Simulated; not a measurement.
KPF6, space group R-3, a short molecular-dynamics run

With the DFT code, driven from Python.

The script reads `kpf6.extxyz`:
```text
8
Lattice="3.55926063 2.05494008 2.32759476 -3.55926063 2.05494008 2.32759476 0.0 -4.10988016 2.32759476" Properties=species:S:1:pos:R:3 pbc="T T T"
K     0.00000000    0.00000000    3.49139214
P     0.00000000    0.00000000    0.00000000
F    -2.34662395    1.54133489    3.26897977
F    -0.16152320   -2.80290340    3.26897977
F    -2.50814715   -1.26156851    3.71380450
F     0.16152320    2.80290340    3.71380450
F     2.34662395   -1.54133489    3.71380450
F     2.50814715    1.26156851    3.26897977
```

The cells in order, each with its output:

```python
import dft
import numpy as np
```

```python
FUNCTIONAL = "pbesol"
KGRID = (2, 2, 2)
SMEARING = "fixed"
N_STEPS = 20
TEMPERATURE_K = 300
```

```python
xtal = dft.Crystal.from_extxyz("kpf6.extxyz")
```

```python
[site.symbol for site in xtal.resolved().sites]
```

    ['K', 'P', 'F', 'F', 'F', 'F', 'F', 'F']

```python
# a small cell and a short run: a test of the set-up, no statistics
job = (
    xtal.calculation()
    .functional(FUNCTIONAL)
    .basis(18 * dft.Ha)
    .kpoints(*KGRID)  # sampling of the Brillouin zone
    .occupations(SMEARING)
    .md(dft.Ensemble.NVT_NOSE_HOOVER, timestep=3.0, steps=N_STEPS, temperature=TEMPERATURE_K, thermostat_time=50, initial_velocities="maxwell_boltzmann", seed=822)
)
steps = []
```

```python
def collect(event):
    if event["event"] == "md_step":
        steps.append(event["data"])
```

```python
done = job.session().plan().execute(on_event=collect)
rep = done.report
```

    DeckWarning: md: disabling space-group detection — thermal motion breaks the input geometry's symmetry, so no spatial operation reduces the k-mesh or symmetrises the density; time reversal is kept, [...]

```python
rep["n_kpoints"], rep["n_symmetry_ops"], rep["n_pw"]
```

    (8, 1, 2505)

```python
for s in steps[::1]:
    print("%3d %7.1f fs  total %.4f eV  T %6.1f K" % (s["step"], s["time_fs"], s["lagrangian_ev"] + s["e_kin_ev"], s["temperature_k"]))
```

      0     0.0 fs  total -7064.4209 eV  T  300.0 K
      1     3.0 fs  total -7064.4202 eV  T  279.7 K
      2     6.0 fs  total -7064.4187 eV  T  231.2 K
      3     9.0 fs  total -7064.4170 eV  T  177.0 K
      4    12.0 fs  total -7064.4157 eV  T  138.0 K
      5    15.0 fs  total -7064.4149 eV  T  123.3 K
      6    18.0 fs  total -7064.4139 eV  T  129.8 K
      7    21.0 fs  total -7064.4120 eV  T  149.4 K
      8    24.0 fs  total -7064.4091 eV  T  174.3 K
      9    27.0 fs  total -7064.4050 eV  T  198.7 K
     10    30.0 fs  total -7064.3998 eV  T  218.0 K
     11    33.0 fs  total -7064.3936 eV  T  227.8 K
     12    36.0 fs  total -7064.3866 eV  T  224.3 K
     13    39.0 fs  total -7064.3794 eV  T  205.4 K
     14    42.0 fs  total -7064.3721 eV  T  171.8 K
     15    45.0 fs  total -7064.3650 eV  T  131.5 K
     16    48.0 fs  total -7064.3587 eV  T  101.6 K
     17    51.0 fs  total -7064.3533 eV  T  102.5 K
     18    54.0 fs  total -7064.3480 eV  T  142.9 K
     19    57.0 fs  total -7064.3405 eV  T  208.1 K
     20    60.0 fs  total -7064.3292 eV  T  265.8 K

```python
temperature = np.array([s["temperature_k"] for s in steps])
print(f"mean temperature of the second half {temperature[len(steps) // 2 :].mean():.1f} K")
```

    mean temperature of the second half 181.8 K

```python
kept = np.array([s["conserved_ev"] for s in steps], float)
print(f"conserved quantity (thermostat and barostat terms included) drifts by {1000 * (kept[-1] - kept[0]) / len(done.lattice.sites):+.3f} meV/atom")

print("last positions (A) and velocities (A/fs)")
for site, xyz, vel in zip(done.lattice.sites, steps[-1]["positions_ang"], steps[-1]["velocities_ang_fs"]):
    print(f"{site.symbol:2s}", " ".join(f"{v:8.4f}" for v in xyz), " ", " ".join(f"{v:9.5f}" for v in vel))
```

    conserved quantity (thermostat and barostat terms included) drifts by +0.094 meV/atom
    last positions (A) and velocities (A/fs)
    K   -0.1620  -0.0470   3.6148    -0.00153  -0.00054   0.00037
    P    0.0443  -0.0018  -0.0122     0.00008   0.00239  -0.00636
    F   -2.3476   1.6268   3.3375     0.00057   0.00150   0.00509
    F   -0.2704  -2.7727   3.1732     0.00066  -0.00372   0.00395
    F   -2.4727  -1.1974   3.7204     0.00245   0.00278  -0.00119
    F    0.3913   2.7962   3.7296     0.00350  -0.00115   0.00614
    F    2.4419  -1.5750   3.5933    -0.00500  -0.00096  -0.00289
    F    2.5185   1.2218   3.1602     0.00083  -0.00123  -0.00149

Absolute energies stand on the zero of these potentials, so only differences at equal settings mean something. Energy and stress may still move on a finer k-point mesh. This cell is a computed structure, which may not be the phase found in nature. Warnings are shown shortened and without file and line. A small cell, a coarse mesh and a very short run: it shows the set-up and gives no equilibrium averages. Run time: 34 s on 1 thread of Arm Neoverse V1 (shared host), peak memory 0.44 GiB.
